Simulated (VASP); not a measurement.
# SiRu (Pm-3m) in VASP: notebook, part 2 of 2

VASP 6.6.1.

### 3 Single point, PBEsol (strained and moved within the space group)

Input file INCAR:

```
  PREC = Accurate
  ENCUT = 520
  EDIFF = 1E-6
  ISMEAR = 0
  SIGMA = 0.1
  LREAL = F
  LASPH = T
  NELM = 60
  ALGO = Normal
  ISIF = 2
  LWAVE = F
  LCHARG = T
  GGA = PS
  LELF = T
  LVHAR = T
  NBANDS = 16
```

Input file KPOINTS:

```
Automatic mesh
0
Gamma
  14 14 14
```

Input file POSCAR:

```
SiRu
1.0
    2.8356682069      0.0000000000      0.0000000000
    0.0000000000      2.8356682069      0.0000000000
    0.0000000000      0.0000000000      2.8356682069
Si Ru
1 1
Direct
    0.5000000000      0.5000000000      0.5000000000
    0.0000000000      0.0000000000      0.0000000000
```

Potentials or basis: VASP PAW PBE potentials, release 64 (Si, Ru_pv).

Launch:

```sh
cat potpaw_PBE.64/Si/POTCAR potpaw_PBE.64/Ru_pv/POTCAR > POTCAR
mpirun -np 1 vasp_std > vasp.out
```

OUTCAR:

```text
PREC = Accurate
   ENCUT = 520
   EDIFF = 1E-6
   ISMEAR = 0
   LREAL = F
   LASPH = T
   NELM = 60
   ISIF = 2
   GGA = PS

 ion  position               nearest neighbor table
   1  0.500  0.500  0.500-   2 2.46   2 2.46   2 2.46   2 2.46   2 2.46   2 2.46   2 2.46   2 2.46

   2  0.000  0.000  0.000-   1 2.46   1 2.46   1 2.46   1 2.46   1 2.46   1 2.46   1 2.46   1 2.46

  LATTYP: Found a simple cubic cell.
 ALAT       =     2.8356682069

  Lattice vectors:

 A1 = (   2.8356682069,   0.0000000000,   0.0000000000)
 A2 = (   0.0000000000,   2.8356682069,   0.0000000000)
 A3 = (   0.0000000000,   0.0000000000,   2.8356682069)

Analysis of symmetry for initial positions (statically):
=====================================================================
 Subroutine PRICEL returns:
 Original cell was already a primitive cell.

 Routine SETGRP: Setting up the symmetry group for a
 simple cubic supercell.

 Subroutine GETGRP returns: Found 48 space group operations
 (whereof 48 operations were pure point group operations)
 out of a pool of 48 trial point group operations.

The static configuration has the point symmetry O_h .

Analysis of symmetry for dynamics (positions and initial velocities):
=====================================================================
 Subroutine PRICEL returns:
 Original cell was already a primitive cell.

 Routine SETGRP: Setting up the symmetry group for a
 simple cubic supercell.

 Subroutine GETGRP returns: Found 48 space group operations
 (whereof 48 operations were pure point group operations)
 out of a pool of 48 trial point group operations.

The dynamic configuration has the point symmetry O_h .

 Subroutine INISYM returns: Found 48 space group operations
 (whereof 48 operations are pure point group operations),
 and found     1 'primitive' translations

----------------------------------------------------------------------------------------

                                     Primitive cell

  volume of cell :      22.8016

  direct lattice vectors                    reciprocal lattice vectors
     2.835668207  0.000000000  0.000000000     0.352650567  0.000000000  0.000000000
     0.000000000  2.835668207  0.000000000     0.000000000  0.352650567  0.000000000
     0.000000000  0.000000000  2.835668207     0.000000000  0.000000000  0.352650567

  length of vectors
     2.835668207  2.835668207  2.835668207     0.352650567  0.352650567  0.352650567

  position of ions in fractional coordinates (direct lattice)
     0.500000000  0.500000000  0.500000000
     0.000000000  0.000000000  0.000000000

  ion indices of the primitive-cell ions
   primitive index   ion index
                 1           1
                 2           2

----------------------------------------------------------------------------------------

 KPOINTS: Automatic mesh

Automatic generation of k-mesh.
 Grid dimensions read from file:
 generate k-points for:   14   14   14

 Generating k-lattice:

  Cartesian coordinates                     Fractional coordinates (reciprocal lattice)
     0.025189326  0.000000000  0.000000000     0.071428571  0.000000000  0.000000000
     0.000000000  0.025189326  0.000000000     0.000000000  0.071428571  0.000000000
     0.000000000  0.000000000  0.025189326     0.000000000  0.000000000  0.071428571

  Length of vectors
     0.025189326  0.025189326  0.025189326

  Shift w.r.t. Gamma in fractional coordinates (k-lattice)
     0.000000000  0.000000000  0.000000000

 Subroutine IBZKPT returns following result:
 ===========================================

 Found    120 irreducible k-points:

 Following reciprocal coordinates:
            Coordinates               Weight
  0.000000  0.000000  0.000000      1.000000
  0.071429  0.000000  0.000000      6.000000
  0.142857  0.000000  0.000000      6.000000
  0.214286  0.000000  0.000000      6.000000
  0.285714  0.000000  0.000000      6.000000
  0.357143  0.000000  0.000000      6.000000
[... 16 lines left out ...]
  0.285714  0.214286  0.000000     24.000000
  0.357143  0.214286  0.000000     24.000000
 [... further k-points ...]
   k-points           NKPTS =    120   k-points in BZ     NKDIM =    120   number of bands    NBANDS=     16
   number of dos      NEDOS =    301   number of ions     NIONS =      2
   total plane-waves  NPLWV =  13824
   dimension x,y,z NGX =    24 NGY =   24 NGZ =   24
   dimension x,y,z NGXF=    48 NGYF=   48 NGZF=   48
   ions per type =               1   1
   NGX,Y,Z   is equivalent  to a cutoff of  14.07, 14.07, 14.07 a.u.
   NGXF,Y,Z  is equivalent  to a cutoff of  28.14, 28.14, 28.14 a.u.
 SYSTEM =  unknown system
   PREC   = accura    normal or accurate (medium, high low for compatibility)
   ISTART =      0    job   : 0-new  1-cont  2-samecut
   ICHARG =      2    charge: 1-file 2-atom 10-const
   ISPIN  =      1    spin polarized calculation?
   LNONCOLLINEAR =      F non collinear calculations
   LSORBIT =      F    spin-orbit coupling
   LASPH  =      T    aspherical Exc in radial PAW
   ENCUT  =  520.0 eV  38.22 Ry    6.18 a.u.   5.27  5.27  5.27*2*pi/ulx,y,z
   NELM   =     60;   NELMIN=  2; NELMDL= -5     # of ELM steps
   EDIFF  = 0.1E-05   stopping-criterion for ELM
   LREAL  =      F    real-space projection
   EDIFFG = 0.1E-04   stopping-criterion for IOM
   NSW    =      0    number of steps for IOM
   IBRION =     -1    ionic relax: 0-MD 1-quasi-New 2-CG
   NFREE  =      0    steps in history (QN), initial steepest desc. (CG)
   ISIF   =      2    stress and relaxation
   ISYM   =      2    0-nonsym 1-usesym 2-fastsym
   POTIM  = 0.5000    time-step for ionic-motion
   TEBEG  =    0.0;   TEEND  =   0.0 temperature during run
   PSTRESS=    0.0 pullay stress
   NELECT =      18.0000    total number of electrons
   NUPDOWN=      -1.0000    fix difference up-down
   EMIN   =  10.00;   EMAX   =-10.00  energy-range for DOS
   EFERMI =   0.00;   METHOD = LEGACY
   ISMEAR =     0;   SIGMA  =   0.10  broadening in eV -4-tet -1-fermi 0-gaus
   EFERMI_NEDOS =   21; number of points for ismear=-14 and -15
   IALGO  =     38    algorithm
   IMIX   =      4    mixing-type and parameters
     AMIX     =   0.40;   BMIX     =  1.00
     AMIX_MAG =   1.60;   BMIX_MAG =  1.00
  volume/ion in A,a.u.               =      11.40        76.94
  Fermi-wavevector in a.u.,A,eV,Ry     =   1.513016  2.859186 31.146703  2.289218
  Thomas-Fermi vector in A             =   2.622863
   LORBIT       =      0    0 simple, 1 ext, 2 COOP (PROOUT), +10 PAW based schemes
   GGA     = PS    functional components
   LHFCALC =     F    Hartree Fock is set to
   AEXX    =    0.0000 exact exchange contribution
   IVDW    =     0    specifies the selected vdW correction
   LEPSILON=     F    determine dielectric tensor
   LRPA    =     F    only Hartree local field effects (RPA)
 non-spin polarized calculation
 Gauss-broadening in eV      SIGMA  =   0.10
  energy-cutoff  :      520.00
  volume of cell :       22.80
 maximum number of plane-waves:       628
 NGX is ok and might be reduce to    24
   NGX = 11   NGY = 11   NGZ = 11

 number of electron      17.9999999 magnetization

 Free energy of the ion-electron system (eV)
  ---------------------------------------------------
  ext. energy  EPLUGINS =         0.00000000
  ---------------------------------------------------
  free energy    TOTEN  =       -17.20959460 eV

  energy without entropy =      -17.20866443  energy(sigma->0) =      -17.20912951

 E-fermi :  15.0030     XC(G=0): -13.8044

 val. band max:       14.9961166357   @ k =   0.5000   0.3571   0.2857
 cond. band min:      15.0312961352   @ k =   0.5000   0.5000   0.4286
 fundamental gap:      0.0351794995
 Fermi energy:        15.0029948132

 k-point     1 :       0.0000    0.0000    0.0000
  band No.  band energies     occupation
      1     -28.0878      2.00000
      2     -28.0878      2.00000
      3     -28.0878      2.00000
      4       0.9004      2.00000
      5       9.0004      2.00000
      6       9.0004      2.00000
[... 8 lines left out ...]
     15      25.6411      0.00000
     16      27.8839      0.00000
[... 419 lines left out ...]
 k-point    24 :       0.3571    0.2143    0.0000
  band No.  band energies     occupation
      1     -28.3841      2.00000
      2     -28.2054      2.00000
      3     -28.0456      2.00000
      4       3.9569      2.00000
      5       7.9412      2.00000
      6      10.0087      2.00000
[... 8 lines left out ...]
     15      25.6504      0.00000
     16      27.4979      0.00000

 [... further k-points ...]

------------------------ aborting loop because EDIFF is reached ----------------------------------------

  FORCE on cell =-STRESS in cart. coord.  units (eV):
  Direction    XX          YY          ZZ          XY          YZ          ZX
  --------------------------------------------------------------------------------------
  -------------------------------------------------------------------------------------
  Total        3.6962418      3.6962418      3.6962418     -0.0000000     -0.0000000      0.0000000
  in kB      259.7195949    259.7195949    259.7195949     -0.0000000     -0.0000000      0.0000000
  external PRESSURE =     259.7195949 kB  Pullay stress =       0.0000000 kB

 VOLUME and BASIS-vectors are now :
 -----------------------------------------------------------------------------
  energy-cutoff  :      520.00
  volume of cell :       22.80
      direct lattice vectors                 reciprocal lattice vectors
     2.835668207  0.000000000  0.000000000     0.352650567  0.000000000  0.000000000
     0.000000000  2.835668207  0.000000000     0.000000000  0.352650567  0.000000000
     0.000000000  0.000000000  2.835668207     0.000000000  0.000000000  0.352650567

 POSITION                                       TOTAL-FORCE (eV/Angst)
 -----------------------------------------------------------------------------------
      1.41783      1.41783      1.41783         0.000000      0.000000      0.000000
      0.00000      0.00000      0.00000         0.000000      0.000000      0.000000
 -----------------------------------------------------------------------------------
    total drift:                                0.000000      0.000000      0.000000

  FREE ENERGIE OF THE ION-ELECTRON SYSTEM (eV)
  ---------------------------------------------------
  free  energy   TOTEN  =       -17.2095945965 eV

  energy  without entropy=      -17.2086644305  energy(sigma->0) =      -17.20912951
```

OSZICAR:

```text
N       E                     dE             d eps       ncg     rms          rms(c)
DAV:   1     0.125601021025E+03    0.12560E+03   -0.10034E+04  3840   0.113E+03
DAV:   2    -0.159758047877E+02   -0.14158E+03   -0.13679E+03  4368   0.318E+02
DAV:   3    -0.180224496425E+02   -0.20466E+01   -0.20410E+01  4616   0.399E+01
DAV:   4    -0.180309826532E+02   -0.85330E-02   -0.85316E-02  4928   0.282E+00
DAV:   5    -0.180310510920E+02   -0.68439E-04   -0.68434E-04  4600   0.230E-01    0.219E+01
DAV:   6    -0.173177090507E+02    0.71334E+00   -0.29491E+00  4232   0.184E+01    0.530E+00
DAV:   7    -0.172324496242E+02    0.85259E-01   -0.24227E-01  4184   0.551E+00    0.479E+00
DAV:   8    -0.172096535520E+02    0.22796E-01   -0.41593E-02  4296   0.160E+00    0.356E-01
DAV:   9    -0.172096174610E+02    0.36091E-04   -0.38959E-04  4720   0.169E-01    0.272E-01
DAV:  10    -0.172096043410E+02    0.13120E-04   -0.14279E-04  4152   0.134E-01    0.463E-02
DAV:  11    -0.172095949647E+02    0.93763E-05   -0.12903E-05  4288   0.415E-02    0.947E-03
DAV:  12    -0.172095945965E+02    0.36815E-06   -0.12672E-07  2880   0.335E-03
   1 F= -.17209595E+02 E0= -.17209130E+02  d E =-.930166E-03
```

Wall time 17 s (1 thread of Intel Xeon Platinum 8488C (Sapphire Rapids), shared host); peak memory 0.17 GiB.

Results:

```
Free energy            : -17.2096 eV
Pressure               : 26.0 GPa
Band gap on the k mesh : none (metal or under the smearing width)
```

Caveat: so large a pressure means that the cell lies far from this level's equilibrium, or that cutoff or potentials fall short; the potentials were made for another functional, which shifts forces and pressure.
